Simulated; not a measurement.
Runs of the program on LuAs. Symmetry: Fm-3m, No. 225, cubic system. Conventional cell: a = 5.676 Å, b = 5.676 Å, c = 5.676 Å, α = 90.00°, β = 90.00°, γ = 90.00°. Lu (site symmetry m-3m) has 6 As at 2.84 Å as nearest neighbours. As (site symmetry m-3m) has 6 Lu at 2.84 Å as nearest neighbours. The cell is a database's computed one.

| task | level | potentials or basis | spin | cell | k mesh | cutoff (eV) | smearing | basis error allowed | pressure (GPa) | relaxed volume (Å³/atom) |
| --- | --- | --- | --- | --- | --- | --- | --- | --- | --- | --- |
| band structure | PBEsol | all-electron LAPW, non-relativistic | off | as given | 8 × 8 × 8 | 242 | fermi-dirac 0.05 eV | 0.001 eV/atom | 1.1 | - |
| band structure | LDA | all-electron LAPW, scalar-relativistic | off | as given | 8 × 8 × 8 | 244 | fermi-dirac 0.05 eV | 0.001 eV/atom | -5.5 | - |
| relaxation of cell and atoms | BLYP+D4 | all-electron LAPW, scalar-relativistic | off | relaxed | 8 × 8 × 8 | - | fermi-dirac 0.05 eV | 0.001 eV/atom | 0.0 | 22.91 |
| band structure | PBEsol | all-electron LAPW, relativistic spinors | SOC, no magnetisation | as given | 6 × 6 × 6 | 244 | fermi-dirac 0.05 eV | 0.001 eV/atom | -3.1 | - |
| band structure | PBEsol | all-electron PAW datasets made for the crystal | off | as given | 8 × 8 × 8 | 340 | fermi-dirac 0.05 eV | - | -2.8 | - |
| relaxation of cell and atoms | BLYP+D3(BJ) | all-electron LAPW, scalar-relativistic | off | relaxed | 8 × 8 × 8 | - | fermi-dirac 0.05 eV | 0.001 eV/atom | 0.0 | (b) |
| relaxation of cell and atoms | PBEsol+D4 | all-electron LAPW, scalar-relativistic | off | relaxed | 8 × 8 × 8 | - | fermi-dirac 0.05 eV | 0.001 eV/atom | 0.0 | 21.73 |
| relaxation of cell and atoms | BLYP | all-electron LAPW, scalar-relativistic | off | relaxed | 8 × 8 × 8 | - | fermi-dirac 0.05 eV | 0.001 eV/atom | 0.0 | (c) |
| band structure | PBEsol | all-electron LAPW, inner shells corrected to Dirac's equation | off | as given | 8 × 8 × 8 | 244 | fermi-dirac 0.05 eV | 0.001 eV/atom | -2.8 | - |
| single point | PBEsol | all-electron LAPW, scalar-relativistic | off | as given | 8 × 8 × 8 | 244 | gaussian 0.05 eV | 0.001 eV/atom | -2.8 | - |
| band structure | LDA | all-electron LAPW, relativistic spinors | SOC, no magnetisation | as given | 6 × 6 × 6 | 245 | fermi-dirac 0.05 eV | 0.001 eV/atom | (a) | - |

Problem. Estimate the missing entries.

Solution. (a) -5.8; (b) 22.14; (c) 24.25.

Caveats: the k mesh is thin for a metal, which can move the energy by tens of meV per atom (some runs); relativity is left out, which matters for the heavier elements (some runs).

Not every run made on this cell is shown here.

Cost: 11 timed runs behind this (inputs of 2 atoms) took 12 to 87 s of wall time each (median 25 s), on one thread of various AMD EPYC, Arm Neoverse and Intel Xeon processors. Among them: PBEsol single point, 12 s; LDA band structure, 18 s; BLYP+D4 cell relaxation, 25 s; LDA band structure with spin-orbit coupling, 30 s; PBEsol+D4 cell relaxation, 39 s; PBEsol band structure with spin-orbit coupling, 87 s. Launch command: `dft run input.yaml --threads 1 --pin off --max-ram 3072MiB --backend cpu --events-out ev --progress --plain --runs-dir out`. This isn't a like-for-like benchmark. The hosts were shared with other jobs. The program was a development build.
